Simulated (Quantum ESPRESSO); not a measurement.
Crystal: TbN.

```
CELL_PARAMETERS angstrom
0.00000 2.46650 2.46650
2.46650 0.00000 2.46650
2.46650 2.46650 0.00000
ATOMIC_POSITIONS crystal
Tb 0.00000 0.00000 0.00000
N 0.50000 0.50000 0.50000
```

| Quantity | Value |
| --- | --- |
| Program | Quantum ESPRESSO 7.5 |
| Task | single point |
| Functional | PBE |
| Potentials or basis | SSSP 1.3 efficiency PBE |
| Cutoff | 816 eV |
| Density cutoff | 6531 eV |
| k mesh | 9 × 9 × 9 |
| Occupations | fermi-dirac, width 0.05 eV |
| Spin | collinear spin, ferromagnetic start |
| Starting moments | [6.0, 0.0] μB |

On this cell: pressure -2.5 GPa; largest force zero by symmetry; net moment 6.05 μB per cell; site moments Tb +5.94; N +0.01 μB; band gap on the k mesh none (metal or under the smearing width).

The same run follows on a disturbed copy (atoms moved at random, drawn with an rms of 0.05 Å):

```
Tb N
1.0
     0.00000    2.46650    2.46650
     2.46650    0.00000    2.46650
     2.46650    2.46650    0.00000
Tb N
1 1
Direct
  0.98815 0.00207 0.00860
  0.49036 0.49514 0.50711
```

Problem. What does the disturbed cell give?

Solution. The energy (extrapolated to zero smearing) moves by +0.4 meV/atom; pressure -2.5 GPa; largest force 0.067 eV/Å; net moment 6.05 μB per cell; site moments Tb +5.93; N +0.01 μB; band gap on the k mesh none (metal or under the smearing width).

Forces in eV/Å, atoms in the order of the input:
```
Tb  -0.059  0.005 -0.033
N    0.059 -0.005  0.033
```

Caveats: the magnetic or orbital state may not be the lowest; spin-orbit coupling is left out, which moves the levels of the heavy elements; without U or exact exchange the f levels are misplaced, which can close gaps and shift moments and volumes.

Time and hardware: of two timed runs behind this (PBE single point; inputs of 2 atoms), the shorter took 2.5 min of wall time and the longer 18 min, on one thread of Arm Neoverse V1. Launch command of the longer: `OMP_NUM_THREADS=1 pw.x -in pw.in > pw.out`. The hosts were shared with other jobs.
